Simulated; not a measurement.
Input and command of a calculation (plane waves; scalar-relativistic PAW potentials unless the input names others):

```yaml
crystal:
  lattice:
    - [3.6273864416, 0.0, 0.0]
    - [0.0, 8.6056646436, 0.0]
    - [0.0, 0.0, 25.7336038465]
  atoms:
    - { symbol: Zr, position: [0.5, 0.5399581257, 0.311693049] }
    - { symbol: S, position: [0.0, 0.5271319093, 0.2515088598] }
    - { symbol: S, position: [0.5, 0.3831967646, 0.3917431309] }
    - { symbol: Zr, position: [0.0, 0.5932587711, 0.4236508919] }
    - { symbol: S, position: [0.5, 0.755674557, 0.3717452173] }
    - { symbol: S, position: [0.0, 1.0531353551, 0.4400212152] }
    - { symbol: Zr, position: [0.5, 0.231547547, 0.4770853836] }
    - { symbol: S, position: [0.0, 0.4241849763, 0.510378235] }
    - { symbol: S, position: [0.5, 0.7102533313, 0.4896156291] }
    - { symbol: Zr, position: [0.0, 0.9028583384, 0.5229196606] }
    - { symbol: S, position: [0.5, 0.081306075, 0.5599804772] }
    - { symbol: S, position: [0.0, 0.3788043497, 0.6282504803] }
    - { symbol: Zr, position: [0.5, 0.5412122293, 0.5763418545] }
    - { symbol: S, position: [0.0, 0.7512782178, 0.6082640193] }
    - { symbol: S, position: [0.5, 0.6072598053, 0.7484937157] }
    - { symbol: Zr, position: [0.0, 0.5944977037, 0.6883081806] }
basis:
  ecutwfc: 420
kpoints:
  mp_grid: { grid: [1, 1, 1] }
hamiltonian:
  xc: pbesol
scf:
  occupations: { method: gaussian, width: 0.05 }
  max_iter: 75
output:
  forces: true
  eigenvalues: true
efield:
  axis: 3
  dipole_correction: true
  ramp_width: 0.04
```

```bash
dft run input.yaml --threads 2 --pin off --max-ram 5120MiB --backend cpu --events-out ev --progress --plain --runs-dir out
```

Abridged log:
```
Basis set: ecut = 420 eV, 15639 PW (Γ), exchange–correlation on 50×120×360 points (8 copies of the dense FFT grid, shifted against one another)
Bands: 82, of which v1, the nominal top of the filled ones, is band 66 counted from 1 (65 counted from 0)
Symmetry: 2 space group operations
k-points: 1
SCF iter   1: F=—  HF=-33637.612785 eV  |F-HF|=—  |Δ(HF+E_count)|=         —  Δρ=1.64e-2  dr2=6.58e0  ethr=1.77e-3  p=0.000 e·Å  D=2.91e-7 V/Å  ΔV_dip= 0.00 eV  dr2_dipole=1.97e-6  V_vac-E_F(+/−)=5.23/5.23 eV  ⟨swp⟩=9.0  Hψ=385  notcnv=0
efield: sawtooth ramp at fractional position 0.9800 (placed from the atoms, in the widest stretch of the axis that holds none; the zero of the levels goes with the place), width 0.0400; the density the first Hamiltonian is built on has a dipole p = 0.000 e·Å; the dipole correction subtracts the counter field D = 2.91e-7 V/Å, which shifts the + side's vacuum level by  0.00 eV against the − side's; the planar-averaged density in the ramp window peaks in size at 2.5e-5 e/Å³
SCF iter   2: F=—  HF=-33636.955493 eV  |F-HF|=—  |Δ(HF+E_count)|=   6.57e-1  Δρ=1.01e-2  dr2=3.59e0  ethr=1.77e-3  p=0.001 e·Å  D=1.48e-4 V/Å  ΔV_dip= 0.00 eV  dr2_dipole=4.48e-5  V_vac-E_F(+/−)=3.64/3.64 eV  ⟨swp⟩=3.0  Hψ=145  notcnv=0  defer=10
SCF iter   3: F=—  HF=-33636.683292 eV  |F-HF|=—  |Δ(HF+E_count)|=   2.72e-1  Δρ=5.80e-3  dr2=6.48e-1  ethr=1.77e-3  p=-0.001 e·Å  D=-2.91e-4 V/Å  ΔV_dip=0.01 eV  dr2_dipole=3.01e-4  V_vac-E_F(+/−)=4.33/4.32 eV  ⟨swp⟩=3.0  Hψ=111  notcnv=0  defer=12
SCF iter   4: F=—  HF=-33636.655843 eV  |F-HF|=—  |Δ(HF+E_count)|=   2.74e-2  Δρ=3.30e-3  dr2=2.40e-1  ethr=4.91e-4  p=0.008 e·Å  D=1.82e-3 V/Å  ΔV_dip=-0.05 eV  dr2_dipole=1.15e-2  V_vac-E_F(+/−)=4.25/4.30 eV  ⟨swp⟩=2.0  Hψ=103  notcnv=0  defer=12
SCF iter   5: F=—  HF=-33636.652828 eV  |F-HF|=—  |Δ(HF+E_count)|=   3.02e-3  Δρ=1.95e-3  dr2=3.73e-1  ethr=1.81e-4  p=-0.031 e·Å  D=-7.07e-3 V/Å  ΔV_dip=0.18 eV  dr2_dipole=1.76e-1  V_vac-E_F(+/−)=4.31/4.13 eV  ⟨swp⟩=3.0  Hψ=103  notcnv=0  defer=11
SCF iter   6: F=—  HF=-33636.641607 eV  |F-HF|=—  |Δ(HF+E_count)|=   1.12e-2  Δρ=9.57e-4  dr2=2.10e-2  ethr=1.81e-4  p=0.006 e·Å  D=1.30e-3 V/Å  ΔV_dip=-0.03 eV  dr2_dipole=5.56e-3  V_vac-E_F(+/−)=4.19/4.22 eV  ⟨swp⟩=2.0  Hψ=78  notcnv=0  defer=11
SCF iter   7: F=—  HF=-33636.643326 eV  |F-HF|=—  |Δ(HF+E_count)|=   1.72e-3  Δρ=4.90e-4  dr2=4.55e-3  ethr=1.59e-5  p=0.000 e·Å  D=8.59e-5 V/Å  ΔV_dip= 0.00 eV  dr2_dipole=3.76e-5  V_vac-E_F(+/−)=4.22/4.23 eV  ⟨swp⟩=2.0  Hψ=112  notcnv=0  defer=11
SCF iter   8: F=—  HF=-33636.644124 eV  |F-HF|=—  |Δ(HF+E_count)|=   7.98e-4  Δρ=1.77e-4  dr2=4.98e-4  ethr=3.45e-6  p=0.000 e·Å  D=3.09e-5 V/Å  ΔV_dip= 0.00 eV  dr2_dipole=5.42e-6  V_vac-E_F(+/−)=4.25/4.25 eV  ⟨swp⟩=2.0  Hψ=113  notcnv=0  defer=11
SCF iter   9: F=—  HF=-33636.644379 eV  |F-HF|=—  |Δ(HF+E_count)|=   2.55e-4  Δρ=8.28e-5  dr2=1.31e-4  ethr=3.77e-7  p= 0.000 e·Å  D=-2.36e-5 V/Å  ΔV_dip=0.00 eV  dr2_dipole=1.48e-6  V_vac-E_F(+/−)=4.26/4.26 eV  ⟨swp⟩=2.0  Hψ=112  notcnv=0  defer=11
SCF iter  10: F=—  HF=-33636.644430 eV  |F-HF|=—  |Δ(HF+E_count)|=   5.04e-5  Δρ=3.65e-5  dr2=2.72e-5  ethr=9.89e-8  p= 0.000 e·Å  D=-5.97e-6 V/Å  ΔV_dip=0.00 eV  dr2_dipole=1.74e-7  V_vac-E_F(+/−)=4.27/4.27 eV  ⟨swp⟩=2.0  Hψ=106  notcnv=0  defer=11
SCF iter  11: F=—  HF=-33636.644112 eV  |F-HF|=—  |Δ(HF+E_count)|=   3.18e-4  Δρ=1.63e-5  dr2=5.44e-6  ethr=2.06e-8  p= 0.000 e·Å  D=-6.86e-6 V/Å  ΔV_dip=0.00 eV  dr2_dipole=4.64e-9  V_vac-E_F(+/−)=4.27/4.27 eV  ⟨swp⟩=2.0  Hψ=124  notcnv=0  defer=11
SCF iter  12: F=—  HF=-33636.644115 eV  |F-HF|=—  |Δ(HF+E_count)|=   3.10e-6  Δρ=1.05e-5  dr2=3.94e-6  ethr=4.12e-9  p=0.000 e·Å  D=1.29e-5 V/Å  ΔV_dip= 0.00 eV  dr2_dipole=1.60e-8  V_vac-E_F(+/−)=4.27/4.27 eV  ⟨swp⟩=2.0  Hψ=103  notcnv=0  defer=11
SCF iter  13: F=—  HF=-33636.644116 eV  |F-HF|=—  |Δ(HF+E_count)|=   2.88e-7  Δρ=6.39e-6  dr2=1.66e-6  ethr=2.99e-9  p= 0.000 e·Å  D=-7.21e-6 V/Å  ΔV_dip=0.00 eV  dr2_dipole=4.01e-9  V_vac-E_F(+/−)=4.27/4.27 eV  ⟨swp⟩=2.0  Hψ=102  notcnv=0  defer=11
SCF iter  14: F=—  HF=-33636.644116 eV  |F-HF|=—  |Δ(HF+E_count)|=   4.81e-8  Δρ=2.51e-6  dr2=2.40e-7  ethr=1.26e-9  p= 0.000 e·Å  D=-8.70e-6 V/Å  ΔV_dip=0.00 eV  dr2_dipole=1.00e-7  V_vac-E_F(+/−)=4.27/4.27 eV  ⟨swp⟩=2.0  Hψ=83  notcnv=0  defer=11
SCF iter  15: F=—  HF=-33636.644116 eV  |F-HF|=—  |Δ(HF+E_count)|=   7.25e-8  Δρ=3.35e-6  dr2=1.25e-6  ethr=7.58e-11  p=0.000 e·Å  D=1.18e-5 V/Å  ΔV_dip= 0.00 eV  dr2_dipole=6.15e-7  V_vac-E_F(+/−)=4.27/4.27 eV  ⟨swp⟩=18.0  Hψ=410  notcnv=0  recentre
SCF iter  16: F=-33636.644116 eV  HF=-33636.644116 eV  |F-HF|=1.19e-9  |Δ(HF+E_count)|=   3.19e-8  Δρ=6.78e-7  dr2=7.17e-9  ethr=7.58e-11  p= 0.000 e·Å  D=-1.98e-6 V/Å  ΔV_dip=0.00 eV  dr2_dipole=9.06e-10  V_vac-E_F(+/−)=4.27/4.27 eV  ⟨swp⟩=3.0  Hψ=263  notcnv=0
SCF 1 converged in 16 iterations: F = -33636.644116 eV  dr2 = 7.17e-9
SCF converged after 16 iterations
Free energy (F): -33636.644116 eV
Harris-Foulkes:  -33636.644116 eV  (|F-HF|=1.19e-9)
Internal energy: -33636.644116 eV  (E = F + TS)
E sigma→0 (E₀):  -33636.644116 eV
Fermi energy:    1.625030 eV
Dipole field:    D = 0.000018 V/Å  (p = 0.000081 e·Å, saw-weighted, corrected)
Work function:   Φ+ = 4.2682 eV   Φ− = 4.2687 eV
Levels:          The Fermi level and band energies are counted from a zero that moves with the ramp; work functions are not
--- Forces (eV/Å), atoms counted from 1 ---
  atom   1  Zr     0.00000000    -0.36052515    -3.65998699
  atom   2  S      0.00000000     0.20861194     3.52364627
  atom   3  S      0.00000000     0.86590085    -0.47710160
  atom   4  Zr     0.00000000     1.39657679     1.67316450
  atom   5  S      0.00000000    -1.35704053     0.37597975
  atom   6  S      0.00000000     1.18462577     0.44104014
  atom   7  Zr     0.00000000    -0.19504825     0.30982656
  atom   8  S      0.00000000    -0.73775164    -0.09796166
  atom   9  S      0.00000000     0.73931206     0.09827449
  atom  10  Zr     0.00000000     0.19332141    -0.31043371
  atom  11  S      0.00000000    -1.18329910    -0.44100323
  atom  12  S      0.00000000     1.35647063    -0.37658099
  atom  13  Zr     0.00000000    -1.39757998    -1.67115595
  atom  14  S      0.00000000    -0.86535227     0.47566943
  atom  15  S      0.00000000    -0.20733902    -3.52374638
  atom  16  Zr     0.00000000     0.35911447     3.66035877
```

**Question.** What should be changed?

**Answer.** The fault is one k-point for a small cell (kpoints.mp_grid.grid: [7, 3, 1] → [1, 1, 1], the first being the value of the sound run). Setting it back cures it. The run converged all the same, with an energy at zero smearing 474 meV/atom above the reference's, largest force 3.678 eV/Å, gap on the mesh 0.58 eV, so convergence alone doesn't show that an input is right. A reference run on usual settings, whose relaxation ended at this geometry, converged, and the end of its own relaxation has largest force 0.004 eV/Å, gap on the mesh 0.13 eV.

The run took 3.2 s on 2 threads of Intel(R) Xeon(R) 6975P-C (Granite Rapids) (shared host), peak memory 0.69 GiB.